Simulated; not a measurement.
# AgAu: the effect of functional

Crystal: AgAu.

```xyz
2
Lattice="2.9155 0.0000 0.0000 -1.4577 2.5249 0.0000 0.0000 0.0000 4.6654" Properties=species:S:1:pos:R:3 pbc="T T T"
Au    1.4577    0.8416    0.0000
Ag    0.0000    0.0000    2.3327
```

The cell comes from a database or a generator and needn't be the stable form of this composition.

The cell isn't the ideal one: volume scaled by 0.98.

Alike in all runs:

| Property | Result |
| --- | --- |
| Program | unnamed code |
| Task | single point |
| Potentials or basis | all-electron LAPW, scalar-relativistic |
| Cutoff | 246 eV (chosen from the basis error) |
| Basis error allowed | 0.001 eV/atom |
| k mesh | 10 × 10 × 6 |
| Occupations | fermi-dirac, width 0.05 eV |
| Spin | no spin polarisation |

```tsv
functional	pressure (GPa)
LDA	-7.1
PBEsol	-2.5
r2SCAN	?
```

**Question.** What does the run with functional r2SCAN give?

**Answer.** Pressure 2.3 GPa.

Runs at the PBE level aren't shown here.

Wall times with 2 atoms in the input: LDA single point, 46 s; PBEsol single point, 48 s; r2SCAN single point, 53 s. They ran on one thread of Intel Xeon at 2.7 GHz. The times give a sense of scale, and aren't a controlled comparison. The hosts were shared, and the program was a development build.
